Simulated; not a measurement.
# NaFeO2 (R-3m): a series of runs

One crystal, NaFeO2, is run at these levels: PBE; tasks: single point, relaxation of cell and atoms.

All numbers are computed with an electronic-structure code; they aren't measurements. Logs are shortened: lines on timing, memory, paths and dates and some standing lists are left out, and cuts for length are marked.

### Step 1. The crystal as given

It takes space group R-3m (No. 166, trigonal). Conventional cell: a = 3.018 Å, b = 3.018 Å, c = 16.011 Å, α = 90.00°, β = 90.00°, γ = 120.00°. Fe (site symmetry -3m) is surrounded by 6 O at 2.06 Å. Around Na (site symmetry -3m) lie 6 O at 2.35 Å. Around O (site symmetry 3m) lie 3 Fe at 2.06 Å and 3 Na at 2.35 Å.

The cell is a database's computed one.

### Step 2. Single point, PBE, collinear spin, ferromagnetic start

input.yaml

```yaml
crystal:
  lattice:
    - [1.5090029946, 0.8712232851, 5.337054717]
    - [-1.5090029946, 0.8712232851, 5.337054717]
    - [0.0, -1.7424465703, 5.337054717]
  atoms:
    - { symbol: Fe, position: [0.5, 0.5, 0.5], spin: 3.0 }
    - { symbol: Na, position: [0.0, 0.0, 0.0] }
    - { symbol: O, position: [0.23486116, 0.23486116, 0.23486116] }
    - { symbol: O, position: [0.76513884, 0.76513884, 0.76513884] }
hamiltonian:
  xc: pbe
  pseudopotentials: { kind: paw }
magnetization:
  spin_polarized: true
kpoints:
  mp_grid: { grid: [10, 10, 10] }
scf:
  occupations: { method: gaussian, width: 0.011 }
output:
  forces: true
  stress: true
  eigenvalues: true
```

Potentials or basis: built-in PAW.

Started as:

```console
dft run input.yaml --threads 2 --pin off --max-ram 5632MiB --backend cpu --events-out ev --progress --plain --runs-dir out
```

Standard output:

```text
Warning: RAYON_NUM_THREADS=2 ignored (pool sized by the plan → 2); use --threads N
basis.fft_grid_basis auto: the FFT boxes are laid along the combinations [[1, 0, -1], [0, 1, -1], [0, 0, 1]] of the cell's own vectors, 3.018, 3.018 and 5.614 Å long. The dense box has 24×24×40 points. Along the cell's own vectors, as sized, it would have 40×40×40, 2.78 times as many. Of the 12 symmetry operations that the crystal satisfies within crystal.symmetry.tolerance (time reversal apart; of a slab, those that keep its plane) the dense box along the cell's own vectors carries 12, and the one as laid loses 8 of those. basis.fft_grid_basis: typed keeps the cell's own vectors: state it where this run's energies or levels are differenced outside the engine with another run's, or held beside a run that keeps those vectors.
Engine: dft, x86_64-unknown-linux-gnu
Pseudopotentials: kind: paw
Pseudopotential: Fe, paw, valence charge 16, recommended cutoff 420 eV (normal), Fe.paw
Pseudopotential: Na, paw, valence charge 9, recommended cutoff 420 eV (normal), Na.paw
Pseudopotential: O, paw, valence charge 6, recommended cutoff 420 eV (normal), O.paw
Functional definition: PBE
  parameter kappa = 0.804
  parameter beta = 0.06672455060314922
  exchange = pbe_x(kappa = kappa, mu = beta*pi^2/3)
  correlation = pbe_c(beta = beta)
Crystal: 4 atoms, lattice volume = 42.099 Å³
Basis set: ecut = 420 eV, 809 PW (Γ), FFT grids on a1−a3, a2−a3, a3, exchange–correlation on 48×48×80 points (8 copies of the dense FFT grid, shifted against one another)
Bands: 24, of which v1, the nominal top of the filled ones, is band 19 counted from 1 (18 counted from 0)
Symmetry: 12 space group operations
Space group: R-3m (ITA 166), of the structure as read, at distance tolerance 3.5e-5 Å
Magnetic group: BNS 166.97 (UNI 1327), of the structure as read, at distance tolerance 3.5e-5 Å
k-points: 116 of 1000
Non-local potential: Fe, projectors of the file, l = 0: 3, l = 1: 2, l = 2: 3, l = 3: 1
Non-local potential: Na, projectors of the file, l = 0: 3, l = 1: 2, l = 2: 1
Non-local potential: O, projectors of the file, l = 0: 2, l = 1: 2, l = 2: 1
PAW form: soft (Blöchl's): semilocal exchange-correlation on the pseudo side does not see the compensation charge
PAW one-centre angular grid: Fe, 590 points (default); XC on 64 Gauss nodes
PAW one-centre angular grid: Na, 110 points (default); XC on 64 Gauss nodes
PAW one-centre angular grid: O, 110 points (default); XC on 64 Gauss nodes
Initial density: superposition of atomic densities (chi_scale 0.1, normalization cell, long waves kept (reshape's long-wave potential 0.11 eV rms))
Starting moments: Σ|m| = 3 μB on 1 of 4 sites
Initial wavefunctions: pseudopotential atomic-orbital guess
Functional: x = pbe(κ = 0.804, μ = 0.2195149727645171), c = pbe(β = 0.06672455060314922)
SCF iter   1: F=—  HF=-7102.571338 eV  |F-HF|=—  |Δ(HF+E_count)|=         —  Δρ=8.31e-2 (↑8.31e-2 ↓4.92e-2)  dr2=3.61e0  dr2_m=6.63e-1  M=3.456 μB ∫|m|=3.456 μB  β_m=0.30  ethr=3.10e-3  ⟨swp⟩=5.0  Hψ=21427  notcnv=0
Mixer restart at iter 1: flushing history
preconditioner: auto → Kerker (q_TF=auto, 2.670 Å⁻¹)  [metal: Δε(μ)=0.005 eV  Ē_g=15.571 eV  σ=0.011 eV  W_gap=0.23  n_scr=16 (ndim 8)  ℏωp=29.7 eV  f_vac=0.000  D(μ)=4.11/eV (n_scr^D=48)]
spin=Collinear: Kerker preconditioning applied to the charge; magnetization (m = ρ↑ − ρ↓) channel mixes plain (no charge-response kernel on spin).
SCF iter   2: F=—  HF=-7102.575684 eV  |F-HF|=—  |Δ(HF+E_count)|=   4.35e-3  Δρ=7.47e-2 (↑7.47e-2 ↓7.15e-2)  dr2=1.10e0  dr2_m=1.85e0  M=4.361 μB ∫|m|=4.361 μB  β_m=0.64  ethr=3.10e-3  ⟨swp⟩=3.1  Hψ=12483  notcnv=0  defer=324
SCF iter   3: F=—  HF=-7102.368258 eV  |F-HF|=—  |Δ(HF+E_count)|=   2.07e-1  Δρ=5.29e-2 (↑4.51e-2 ↓5.29e-2)  dr2=6.55e-1  dr2_m=8.49e-1  M=4.822 μB ∫|m|=4.822 μB  β_m=0.82  ethr=2.98e-3  ⟨swp⟩=2.2  Hψ=10573  notcnv=0  defer=318
SCF iter   4: F=—  HF=-7102.236980 eV  |F-HF|=—  |Δ(HF+E_count)|=   1.31e-1  Δρ=1.04e-2 (↑6.07e-3 ↓1.04e-2)  dr2=1.72e-1  dr2_m=8.37e-3  M=4.953 μB ∫|m|=4.955 μB  β_m=0.81  ethr=1.77e-3  ⟨swp⟩=2.1  Hψ=7268  notcnv=0  defer=318
SCF iter   5: F=—  HF=-7102.207130 eV  |F-HF|=—  |Δ(HF+E_count)|=         —  Δρ=5.08e-3 (↑5.08e-3 ↓3.96e-3)  dr2=4.13e-2  dr2_m=4.30e-3  M=4.931 μB ∫|m|=4.934 μB  β_m=0.81  ethr=4.66e-4  ⟨swp⟩=2.7  Hψ=10038  notcnv=0  defer=313
Mixer restart at iter 5: flushing history
SCF iter   6: F=—  HF=-7102.200633 eV  |F-HF|=—  |Δ(HF+E_count)|=   6.50e-3  Δρ=1.96e-3 (↑1.80e-3 ↓1.96e-3)  dr2=1.97e-2  dr2_m=3.28e-4  M=4.925 μB ∫|m|=4.929 μB  β_m=0.91  ethr=1.11e-4  ⟨swp⟩=2.6  Hψ=8174  notcnv=0  defer=313
SCF iter   7: F=—  HF=-7102.196991 eV  |F-HF|=—  |Δ(HF+E_count)|=   3.64e-3  Δρ=2.46e-3 (↑1.25e-3 ↓2.46e-3)  dr2=6.15e-3  dr2_m=3.19e-4  M=4.912 μB ∫|m|=4.918 μB  β_m=0.93  ethr=5.32e-5  ⟨swp⟩=2.9  Hψ=9024  notcnv=0  defer=313
SCF iter   8: F=—  HF=-7102.195769 eV  |F-HF|=—  |Δ(HF+E_count)|=   1.22e-3  Δρ=1.71e-3 (↑1.71e-3 ↓1.31e-3)  dr2=2.62e-3  dr2_m=6.02e-5  M=4.911 μB ∫|m|=4.916 μB  β_m=0.81  ethr=1.66e-5  ⟨swp⟩=2.9  Hψ=11622  notcnv=0  defer=321
SCF iter   9: F=—  HF=-7102.195101 eV  |F-HF|=—  |Δ(HF+E_count)|=   6.67e-4  Δρ=4.54e-4 (↑1.81e-4 ↓4.54e-4)  dr2=1.19e-4  dr2_m=2.17e-5  M=4.910 μB ∫|m|=4.916 μB  β_m=0.83  ethr=7.09e-6  ⟨swp⟩=2.3  Hψ=10837  notcnv=0  defer=324
SCF iter  10: F=—  HF=-7102.195136 eV  |F-HF|=—  |Δ(HF+E_count)|=   3.49e-5  Δρ=2.86e-4 (↑9.61e-5 ↓2.86e-4)  dr2=6.43e-5  dr2_m=6.43e-6  M=4.911 μB ∫|m|=4.916 μB  β_m=0.91  ethr=3.23e-7  ⟨swp⟩=2.2  Hψ=7519  notcnv=0  defer=324
SCF iter  11: F=—  HF=-7102.195148 eV  |F-HF|=—  |Δ(HF+E_count)|=   1.16e-5  Δρ=6.57e-5 (↑5.11e-5 ↓6.57e-5)  dr2=3.10e-6  dr2_m=4.35e-7  M=4.911 μB ∫|m|=4.916 μB  β_m=0.95  ethr=1.74e-7  ⟨swp⟩=2.0  Hψ=8323  notcnv=0  defer=327
SCF iter  12: F=—  HF=-7102.195150 eV  |F-HF|=—  |Δ(HF+E_count)|=   2.57e-6  Δρ=3.45e-5 (↑1.90e-5 ↓3.45e-5)  dr2=9.54e-7  dr2_m=5.46e-8  M=4.911 μB ∫|m|=4.916 μB  β_m=0.98  ethr=8.37e-9  ⟨swp⟩=2.0  Hψ=8911  notcnv=0  defer=327
SCF iter  13: F=—  HF=-7102.195151 eV  |F-HF|=—  |Δ(HF+E_count)|=   5.55e-7  Δρ=1.08e-5 (↑1.08e-5 ↓7.80e-6)  dr2=1.04e-7  dr2_m=3.46e-9  M=4.911 μB ∫|m|=4.916 μB  β_m=0.99  ethr=2.58e-9  ⟨swp⟩=2.0  Hψ=8693  notcnv=0  defer=327
SCF iter  14: F=-7102.195151 eV  HF=-7102.195151 eV  |F-HF|=1.69e-9  |Δ(HF+E_count)|=   1.10e-7  Δρ=3.74e-6 (↑2.52e-6 ↓3.74e-6)  dr2=1.18e-8  dr2_m=7.87e-10  M=4.911 μB ∫|m|=4.916 μB  ethr=2.70e-10  ⟨swp⟩=4.9  Hψ=22433  notcnv=0
SCF 1 converged in 14 iterations: F = -7102.195151 eV  dr2 = 1.18e-8
SCF converged after 14 iterations
Magnetization: 4.9105 μB (20.9553 up, 16.0447 down)
Absolute magnetization: 4.9159 μB (∫|ρ↑−ρ↓|, with the PAW one-centre terms)
Spin contamination: 0.0080 ħ² per cell (⟨S²⟩ above its minimum at these occupations)
Per-site moments (μB) at R_I (Å): [(3.7883048624171414, 0.848217481533292), (0.009426738588681883, 0.969327456083251), (0.3680014782366582, 0.8482174815332924), (0.368001478236659, 0.848217481533292)]
Free energy (F): -7102.195151 eV
Harris-Foulkes:  -7102.195151 eV  (|F-HF|=1.69e-9)
Internal energy: -7102.195090 eV  (E = F + TS)
E sigma→0 (E₀):  -7102.195120 eV
Entropy (-TS):   -0.000061 eV (-0.015 meV/atom)
Fermi energy:    9.591327 eV
--- Per-component energies (eV) ---
  E_band       = -517.479481
  E_kinetic    = 808.690260
  E_local      = -4496.144689  (includes V_loc(G=0)·N_el)
  E_nonlocal   = 438.496124
  E_hartree    = 1764.074569
  E_xc         = -302.450464
  E_vxc        = -387.518661  (∫ρ·V_xc dr)
  E_paw        = -1946.367871  (= ΣΔE_a)
  E_vpaw       = -409.159168  (= ΣTr[D̂ρ^β])
  E_aug_tail   = 0.005455  (compensation charges beyond the density's cutoff)
  E_ewald      = -3368.498473
  E_smearing   = -0.000061  (= −TS)
  E_closure    = 0.000000  (closes the sum)
  Σ components = -7102.195151   (vs F -7102.195151, Δ=0.00e0)
--- Forces (eV/Å), atoms counted from 1 ---
  atom   1  Fe    -0.00000000    -0.00000000     0.00000000
  atom   2  Na     0.00000000     0.00000000    -0.00000000
  atom   3  O      0.00000000    -0.00000000     0.18767999
  atom   4  O      0.00000000     0.00000000    -0.18767999
  max |Σ_I F_I| component: 2.89e-19 eV/Å
--- Stress (GPa, compression-positive) ---
        5.467124       0.000000       0.000000
        0.000000       5.467124      -0.000000
        0.000000      -0.000000       5.601483
  P = ⅓ Tr σ = 5.5119 GPa (55.119 kbar)
--- Band table (eV; the first three rows and the last of 232) ---
  k-point 0 ↑: bands = ["-81.1641", "-47.1575", "-47.1309", "-47.1309", "-41.0267", "-13.0265", "-12.8736", "-12.8736", "-9.5354", "-8.1519", "2.8365", "3.7212", "3.7212", "5.5424", "5.5424", "6.7525", "7.3249", "7.5173", "7.5173", "9.6111", "9.6111", "12.6374", "16.4224", "18.6625"]
  k-point 1 ↑: bands = ["-81.1637", "-47.1569", "-47.1351", "-47.1319", "-41.0246", "-13.0157", "-12.9012", "-12.8784", "-9.4369", "-8.1577", "2.9766", "3.6696", "3.7849", "5.3915", "5.4521", "6.5822", "7.3162", "7.4255", "7.5372", "9.3168", "9.5589", "13.1472", "16.8530", "18.7470"]
  k-point 2 ↑: bands = ["-81.1627", "-47.1554", "-47.1459", "-47.1346", "-41.0189", "-12.9888", "-12.9694", "-12.8908", "-9.1746", "-8.1701", "3.3032", "3.6321", "3.9372", "4.8135", "5.2953", "6.2676", "7.1660", "7.4242", "7.4853", "8.7616", "9.4700", "14.3195", "17.7489", "19.0179"]
  k-point 115 ↓: bands = ["-76.4138", "-42.5307", "-42.4857", "-42.4857", "-41.0181", "-13.0224", "-12.8653", "-12.8653", "-8.6973", "-7.7765", "4.6866", "5.7778", "5.7778", "6.6429", "8.0837", "8.0837", "9.7345", "9.7345", "10.4165", "12.2702", "12.2702", "15.3449", "15.6029", "18.8913"]
```

Run time: 5.3 s. Hardware: 2 threads of Intel Xeon 6975P-C (Granite Rapids), shared host; peak memory 0.49 GiB.

Results:

| Quantity | Value |
| --- | --- |
| Free energy | -7102.1952 eV |
| Pressure | 5.5 GPa |
| Largest force | 0.188 eV/Å |
| Band gap on the k mesh | none (metal or under the smearing width) |
| Net moment | 4.91 μB per cell |
| Absolute moment | 4.92 μB per cell |
| Site moments | Fe +3.79; Na +0.01; O +0.37 μB |

Forces in eV/Å, atoms in the order of the input:
```
Fe   0.000  0.000  0.000
Na   0.000  0.000  0.000
O    0.000  0.000  0.188
O    0.000  0.000 -0.188
```

Stress tensor (GPa, compression positive):
```
5.47 0.00 0.00
0.00 5.47 0.00
0.00 0.00 5.60
```

Caveat: the pressure holds a Pulay correction of +0.6 GPa for the finite cutoff; a cell with one magnetic atom can't hold antiferromagnetic order, which such compounds often take; semilocal functionals often make such compounds metallic where correlation or magnetic order opens a gap, which also shifts bond lengths. With open d or f shells a metallic result of PBE can be an artefact of self-interaction; +U or a hybrid may open a gap.

### Step 3. Relaxation of cell and atoms, PBE, collinear spin, ferromagnetic start

Changes to input.yaml since step 2:

```diff
@@ -18,3 +18,3 @@
 scf:
-  occupations: { method: gaussian, width: 0.011 }
+  occupations: { method: fermi_dirac, width: 0.05 }
 output:
@@ -22,2 +22,9 @@
   stress: true
-  eigenvalues: true
+  write_density: true
+  write_potential: true
+  elf: true
+  volumetric_format: npy
+relax:
+  f_tol: 0.01
+  max_steps: 40
+  cell: { stress_tol: 0.05 }
```

Potentials or basis: built-in PAW.

Started as:

```console
dft run input.yaml --threads 2 --pin off --max-ram 5632MiB --backend cpu --events-out ev --progress --plain --runs-dir out
```

Run time: 31 s. Hardware: 2 threads of Intel Xeon 6975P-C (Granite Rapids), shared host; peak memory 0.54 GiB.

The run converged. Its results:

* Free energy: -7102.2285 eV
* Relaxed volume: 10.96 Å³/atom
* Relaxed cell: a = 5.707 Å, b = 5.707 Å, c = 5.707 Å, α = 31.04°, β = 31.04°, γ = 31.04°
* Space group after relaxing (to 0.05 Å): R-3m (No. 166)
* Energy gained by relaxing: 6.7 meV/atom
* Ionic steps: 8
* Pressure after relaxing: 0.0 GPa
* Band gap on the k mesh: none (metal or under the smearing width)
* Net moment: 4.92 μB per cell
* Absolute moment: 4.93 μB per cell
* Site moments: Fe +3.81; Na +0.01; O +0.37 μB

Step by step:
| step | energy change (eV) | largest force (eV/Å) | volume (Å³) |
| --- | --- | --- | --- |
| 1 | 0.0000 | 0.1660 | 42.10 |
| 2 | -0.0171 | 0.0617 | 42.98 |
| 3 | -0.0198 | 0.0026 | 43.72 |
| 4 | -0.0197 | 0.0014 | 43.75 |
| 5 | -0.0268 | 0.0025 | 43.75 |
| 6 | -0.0265 | 0.0198 | 43.86 |
| 7 | -0.0266 | 0.0007 | 43.85 |
| 8 | -0.0270 | 0.0006 | 43.85 |

Final structure:
```yaml
crystal:
  lattice:
    - [1.52721, 0.88173, 5.42777]
    - [-1.52721, 0.88173, 5.42777]
    - [0.00000, -1.76346, 5.42777]
  atoms:
    - { symbol: Fe, position: [0.50000, 0.50000, 0.50000] }
    - { symbol: Na, position: [0.00000, 0.00000, 0.00000] }
    - { symbol: O, position: [0.23442, 0.23442, 0.23442] }
    - { symbol: O, position: [0.76558, 0.76558, 0.76558] }
```

Levels at points of the mesh, in eV from the Fermi level:
Spin up:
```
              k point  band 19  band 20  band 21  band 22  band 23  band 24
   (0.00, 0.00, 0.00)    -1.97    -0.03    -0.03     2.82     6.69     8.73
  (0.00, 0.00, -0.50)    -2.95    -0.68    -0.13     8.06     8.31     9.09
 (0.00, -0.50, -0.50)    -2.95    -0.47    -0.12     6.67     8.53     9.15
(-0.50, -0.50, -0.50)    -2.03     0.02     0.02     4.85     5.08     8.73
```
Spin down:
```
              k point  band 12  band 13  band 14  band 15  band 16  band 17  band 18  band 19  band 20  band 21
   (0.00, 0.00, 0.00)    -3.64    -3.64    -1.56    -1.33    -1.33     0.17     0.17     0.78     2.55     2.55
  (0.00, 0.00, -0.50)    -4.43    -3.38    -3.38    -2.64    -2.46     0.07     0.78     0.94     2.21     2.53
 (0.00, -0.50, -0.50)    -4.52    -3.37    -3.11    -2.47    -2.35    -0.05     0.78     0.93     2.34     2.54
(-0.50, -0.50, -0.50)    -3.62    -3.62    -2.80    -1.39    -1.39     0.18     0.18     0.82     2.60     2.60
```

Caveat: the plane-wave basis is chosen anew once the cell has moved, so the energies of steps on either side of that aren't comparable; the pressure holds a Pulay correction of +0.6 GPa for the finite cutoff; a cell with one magnetic atom can't hold antiferromagnetic order, which such compounds often take; semilocal functionals often make such compounds metallic where correlation or magnetic order opens a gap, which also shifts bond lengths. With open d or f shells a metallic result of PBE can be an artefact of self-interaction; +U or a hybrid may open a gap.
